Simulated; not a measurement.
## MnI2: the effect of functional

MnI2:

```
CELL_PARAMETERS angstrom
4.24159 0.00000 0.00000
-2.12079 3.67332 0.00000
0.00000 0.00000 6.95376
ATOMIC_POSITIONS crystal
I 0.66667 0.33333 0.75000
I 0.33333 0.66667 0.25000
Mn 0.00000 0.00000 0.00000
```

The cell isn't the ideal one: volume scaled by 1.06.

Alike in all runs:

| Property | Result |
| --- | --- |
| Program | unnamed code |
| Task | single point |
| Potentials or basis | built-in PAW |
| k mesh | 7 × 7 × 4 |
| Occupations | fermi-dirac, width 0.05 eV |
| Spin | collinear spin, ferromagnetic start |
| Starting moments | [0.0, 0.0, 4.0] μB |

```csv
functional,cutoff,gap on the mesh (eV),pressure (GPa),largest force (eV/Å)
r2SCAN,500 eV (not typed: the program's choice for these potentials),?,?,?
LDA,420 eV (not typed: the program's choice for these potentials),1.06,-5.1,0.86
PBEsol,420 eV (not typed: the program's choice for these potentials),1.29,-3.8,0.75
```

Q: What does the run with functional r2SCAN give?

A: gap on the mesh 2.31 eV; pressure -2.2 GPa; largest force 0.59 eV/Å.

Caveats: odd divisions of the mesh miss points on the zone boundary, where band edges often lie, so the gap on the mesh can be too wide; spin-orbit coupling is left out, which moves the levels of the heavy elements; the cell's inner coordinates are idealised or old, which leaves forces on the atoms; the PAW data sets come from PBE, with cores solved anew for the run's functional, which leaves a small shift of forces and pressure; the magnetic or orbital state may not be the lowest (some runs); this functional lacks dispersion, which binds the layers, so the pressure and a relaxed spacing across them are unreliable (some runs).

A k mesh can miss the band edges.

Runs at the PBE level aren't shown here.

Wall-clock times with 3 atoms in the input: PBEsol single point, 11 s; LDA single point, 13 s; r2SCAN single point, 28 s. They ran on 2 threads of Intel Xeon at 2.7 GHz. Launch command: `dft run input.yaml --threads 2 --pin off --max-ram 5632MiB --backend cpu --events-out ev --progress --plain --runs-dir out`. This isn't a like-for-like benchmark. The hosts were shared, so the times are rough. The program was a development build.
